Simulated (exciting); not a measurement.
Crystal: NbRh.

```
CELL_PARAMETERS angstrom
2.84200 0.00000 0.00000
0.00000 2.84200 0.00000
0.00000 0.00000 3.80900
ATOMIC_POSITIONS crystal
Rh 0.50000 0.50000 0.50000
Nb 0.00000 0.00000 0.00000
```

| Item | Value |
| --- | --- |
| Program | exciting sodium |
| Task | single point |
| Functional | PBEsol |
| Potentials or basis | all-electron LAPW+lo, shipped species files, valence relativity iora* |
| rgkmax | 9 |
| k mesh | 9 × 9 × 7 |
| Occupations | fermi-dirac, width 0.05 eV |
| Spin | no spin polarisation |
| gmaxvr (cutoff of density and potential) | 14 1/bohr |
| lmaxapw (and lmaxmat) | 10 |
| lmaxvr | 8 |
| nempty | 18 |
| Valence relativity | iora* |
| epsengy | 1e-05 Ha |
| epspot | 1e-05 Ha |
| maxscl | 60 |
| Muffin-tin radii | Rh 2.3, Nb 2.3 bohr |

On this cell: largest force under 0.003 eV/Å; band gap on the k mesh none (metal or under the smearing width).

The same run follows on a disturbed copy (atoms moved at random, drawn with an rms of 0.05 Å):

```
Rh Nb
1.0
     2.84200    0.00000    0.00000
     0.00000    2.84200    0.00000
     0.00000    0.00000    3.80900
Rh Nb
1 1
Direct
  0.49796 0.49400 0.50008
  0.99886 0.01433 0.98273
```

Question: What changes?

Answer: The energy (extrapolated to zero smearing) moves by +12.6 meV/atom; largest force 0.611 eV/Å; band gap on the k mesh none (metal or under the smearing width).

Forces in eV/Å, atoms in the order of the input:
```
Rh   0.012  0.260 -0.553
Nb  -0.012 -0.260  0.553
```

Caveats: the free energy is that total less TS from the occupations.

Of two timed runs behind this (PBEsol single point; inputs of 2 atoms), the shorter needed 2.4 min of wall time and the longer 17 min, on one thread of Intel Xeon at 2.5 GHz (Skylake/Cascade Lake). Launch command: `OMP_NUM_THREADS=1 exciting_smp`. The hosts were shared with other jobs, which can slow a run.
